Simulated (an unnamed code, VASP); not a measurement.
## One calculation of CdTe, two programs

File INCAR:

```
SYSTEM = CdTe
  PREC = Accurate
  ENCUT = 520
  EDIFF = 1E-6
  ISMEAR = 0
  SIGMA = 0.05
  LREAL = .FALSE.
  LASPH = .TRUE.
  NELM = 100
  ALGO = Fast
  ISIF = 2
  LWAVE = .FALSE.
  LCHARG = .FALSE.
  GGA = PS
  NBANDS = 26
```

Contents of KPOINTS:

```
regular mesh
0
G
  9 9 6
  0 0 0
```

File POSCAR:

```
CdTe
1.0
    4.6525415456      0.0000000000      0.0000000000
   -2.3262707728      4.0292191706      0.0000000000
    0.0000000000      0.0000000000      8.3182771941
Cd Te
2 2
Direct
    0.3333333300      0.6666666700      0.0200950879
    0.6666666700      0.3333333300      0.5200950879
    0.3333333300      0.6666666700      0.3549049121
    0.6666666700      0.3333333300      0.8549049121
```

Input for the unnamed code:

```yaml
crystal:
  lattice:
    - [4.6525415456, 0.0, 0.0]
    - [-2.3262707728, 4.0292191706, 0.0]
    - [0.0, 0.0, 8.3182771941]
  atoms:
    - { symbol: Cd, position: [0.33333333, 0.66666667, 0.0200950879] }
    - { symbol: Cd, position: [0.66666667, 0.33333333, 0.5200950879] }
    - { symbol: Te, position: [0.33333333, 0.66666667, 0.3549049121] }
    - { symbol: Te, position: [0.66666667, 0.33333333, 0.8549049121] }
basis:
  ecutwfc: 420
kpoints:
  mp_grid: { grid: [9, 9, 6] }
hamiltonian:
  xc: pbesol
scf:
  occupations: { method: gaussian, width: 0.05 }
output:
  forces: true
  stress: true
  eigenvalues: true
```

Alike in both runs: task single point; functional PBEsol; k mesh 9 × 9 × 6; occupations gaussian, width 0.05 eV; no spin polarisation.

```csv
,VASP,unnamed code
version,VASP 6.6.1,unnamed code
potentials or method,"VASP PAW PBE potentials, release 64 (Cd, Te)","scalar-relativistic, plane waves, PAW"
plane-wave cutoff (eV),520,420
valence electrons in the cell,36,72
```

|  | VASP | unnamed code | unnamed code less VASP |
| --- | --- | --- | --- |
| gap on the k mesh at the Fermi level (eV) | none | none | - |
| pressure (GPa) | -3.9 | -4.0 | -0.10 |
| largest component of the traceless stress (GPa) | 0.89 | 0.94 | +0.050 |
| rms of the force components (eV/Å) | 0.474 | 0.467 | -0.0066 |

Atom by atom the forces differ by 0.007 eV/Å (rms over components). A gap of «none» marks a metal or a gap that the smearing closes. The two sets of potentials don't hold the same shells in valence.

Caveats: the PAW data sets were made with another functional, which shifts forces and pressure a little (VASP). The runs have no spin-orbit coupling, so splittings on Te are missing.
